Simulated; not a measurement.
## Structure search for CaHg

These are results of DFT PBE, scalar-relativistic, plane waves, PAW, not measurements. All cells share a 420 eV cutoff and Γ-centred k meshes spaced at most about 0.3 Å⁻¹ (about 0.25 or finer for metals, 2π included). No spin polarisation.

Formation energies are uncorrected and refer to the elements' standard structures at the same level. The references include crystalline Hg.

Temperature and zero-point effects are left out. Only the structures computed here compete, so a lower one can exist. The k mesh leaves some 4 meV/atom of noise in the energy of each metallic cell. These runs have no spin–orbit coupling, which can matter for Hg.

Invented guesses and database cells were relaxed alike, and ends that match in structure were merged. ΔE counts from the first row. Coordination counts all near atoms (those within 1.25 times the shortest distance at each site; a plus sign parts nearer from farther groups; a slash parts the counts of unlike sites). The ends were matched against large subsets of the Crystallography Open Database and the Materials Project, so a missing match doesn't prove that a structure is unreported.

| # | reached from | type and space group | atoms | Å³/atom | coordination | ΔE (meV/atom) | gap on mesh (eV) | in databases |
| --- | --- | --- | --- | --- | --- | --- | --- | --- |
| 1 | a Materials Project cell | caesium chloride, Pm-3m (No. 221) | 2 | 27.5 | Ca 8+6, Hg 8+6 | 0 | 0.00 | Materials Project |
| 2 | SnSb type (Fm-3m) | rock salt, Fm-3m (No. 225) | 2 | 31.7 | Ca 6, Hg 6 | 134 | 0.00 | no match |
| 3 | tungsten carbide type (P-6m2) | tungsten carbide, P-6m2 (No. 187) | 2 | 31.0 | Ca 6, Hg 6 | 141 | 0.00 | no match |
| 4 | NaTl (B32) type (Fd-3m) | NaTl (B32), Fd-3m (No. 227) | 4 | 25.3 | Ca 8+6, Hg 8+6 | 227 | 0.00 | no match |
| 5 | CoSn type (P6/mmm) | P6/mmm (No. 191) | 6 | 37.0 | Ca 4+6, Hg 6/6+2 | 333 | 0.00 | no match |

The lowest: Space group Pm-3m (No. 221), cubic, a = 3.801 Å. Ca is surrounded by 8 Hg at 3.29 Å and 6 Ca at 3.80 Å; Hg is surrounded by 8 Ca at 3.29 Å and 6 Hg at 3.80 Å. Its energy over the elements is −0.57 eV/atom. A negative formation energy is needed for stability but isn't enough: competing phases decide. Materials Project cells can be hypothetical, and an observed structure of this formula, if there is one, may be missing.

```cif
data_structure
_symmetry_space_group_name_H-M 'Pm-3m'
_symmetry_Int_Tables_number 221
_cell_length_a 3.8014
_cell_length_b 3.8014
_cell_length_c 3.8014
_cell_angle_alpha 90.000
_cell_angle_beta 90.000
_cell_angle_gamma 90.000
_cell_volume 54.93
loop_
_atom_site_label
_atom_site_type_symbol
_atom_site_symmetry_multiplicity
_atom_site_Wyckoff_symbol
_atom_site_fract_x
_atom_site_fract_y
_atom_site_fract_z
_atom_site_occupancy
Ca1 Ca 1 a 0.00000 0.00000 0.00000 1
Hg1 Hg 1 b 0.50000 0.50000 0.50000 1
```

The second: Space group Fm-3m (No. 225), cubic, a = 6.332 Å. Ca is surrounded by 6 Hg at 3.17 Å; Hg is surrounded by 6 Ca at 3.17 Å. Counting all near atoms, the first has Ca 8+6, Hg 8+6 and the second has Ca 6, Hg 6. Cells relaxed within their symmetry can be saddle points. Some types were kept out of the candidates beforehand, so the set may lack a known form.
